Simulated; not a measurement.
# ZrS: how settings move the results

The task here is to estimate one member of a computed series from the others.

The COD entry's cell or inner coordinates are ideal or old and differ from later refinements, so a difference from it is no clean test against experiment.

Method: DFT r2SCAN, scalar-relativistic, plane waves, PAW for the base; runs at other levels say so in their headings and inputs.

1 further run of the same task is left out (set aside as unsound or not needed). Runs told in other sessions of the task aren't counted.

## Starting point

The structure is cubic, space group Fm-3m (No. 225). Conventional cell: a = 5.250 Å, b = 5.250 Å, c = 5.250 Å, α = 90.00°, β = 90.00°, γ = 90.00°. Zr (site symmetry m-3m) has 6 S at 2.62 Å in its first shell of neighbours. Around S (site symmetry m-3m) lie 6 Zr at 2.62 Å.

Structure file:

```cif
data_structure
_symmetry_space_group_name_H-M 'P 1'
_symmetry_Int_Tables_number 1
_cell_length_a 3.7123
_cell_length_b 3.7123
_cell_length_c 3.7123
_cell_angle_alpha 60.000
_cell_angle_beta 60.000
_cell_angle_gamma 60.000
_cell_volume 36.18
loop_
_atom_site_label
_atom_site_type_symbol
_atom_site_fract_x
_atom_site_fract_y
_atom_site_fract_z
_atom_site_occupancy
Zr1 Zr 0.00000 0.00000 0.00000 1
S1 S 0.50000 0.50000 0.50000 1
```

Source of the structure: the Crystallography Open Database. It is taken as it stands there.

## The base input

File input.yaml:

```yaml
crystal:
  lattice:
    - [0.0, 2.625, 2.625]
    - [2.625, 0.0, 2.625]
    - [2.625, 2.625, 0.0]
  atoms:
    - { symbol: Zr, position: [0.0, 0.0, 0.0] }
    - { symbol: S, position: [0.5, 0.5, 0.5] }
basis:
  ecutwfc: 500
kpoints:
  mp_grid: { grid: [14, 14, 14] }
hamiltonian:
  xc: r2scan
scf:
  occupations: { method: gaussian, width: 0.1 }
output:
  forces: true
  stress: true
  eigenvalues: true
  populations: true
```

Its results, from an earlier run: -2551.9842 eV/atom at zero smearing, pressure -1.98 GPa, largest force 0.000 eV/Å, no gap on the mesh, in 7 SCF cycles and 11 s.

Set-up of the first run:

File input.yaml:

```yaml
crystal:
  lattice:
    - [0.0, 2.625, 2.625]
    - [2.625, 0.0, 2.625]
    - [2.625, 2.625, 0.0]
  atoms:
    - { symbol: Zr, position: [0.0, 0.0, 0.0] }
    - { symbol: S, position: [0.5, 0.5, 0.5] }
basis:
  ecutwfc: 420
kpoints:
  mp_grid: { grid: [14, 14, 14] }
hamiltonian:
  xc: lda
scf:
  occupations: { method: gaussian, width: 0.1 }
output:
  forces: true
  stress: true
  eigenvalues: true
relax:
  adjacent_minimum: "off"
  f_tol: 0.01
  max_steps: 60
  cell: { stress_tol: 0.05 }
```

Launch:

```console
$ dft run input.yaml --threads 1 --pin off --max-ram 2560MiB --backend cpu --events-out ev --progress --plain --runs-dir out
```

Steps of the session up to this table: Relaxation, functional: LDA; Relaxing with functional PBEsol; Relaxing with functional PBE; Relaxing with functional r2SCAN.

One table of the session follows, with a row left open; its other results are not shown here.

It belongs to the step «The sweep of the functional of a full relaxation side by side». 

```
functional  a (Å)  volume (Å³/atom)
       LDA      ?                 ?
    PBEsol  5.166             17.23
       PBE  5.229             17.87
    r2SCAN  5.225             17.83
```

Estimate the missing values for LDA.

The run gave: a (Å): 5.134; volume (Å³/atom): 16.91. In the column «a (Å)» it is the lowest.

Limits of these values: The reported cell holds thermal expansion and zero-point motion, which these runs lack, so a slightly small volume is expected.

Wall time of the runs with 2 atoms in the input, where recorded: PBE cell relaxation, 16 s; PBEsol cell relaxation, 19 s; r2SCAN single point, 19 s; LDA cell relaxation, 22 s; r2SCAN cell relaxation, 37 s. They ran on one thread of Arm Neoverse V1 or Intel Xeon at 2.5 GHz (Skylake/Cascade Lake). This isn't a like-for-like benchmark. The hosts were shared, and the program was a development build.
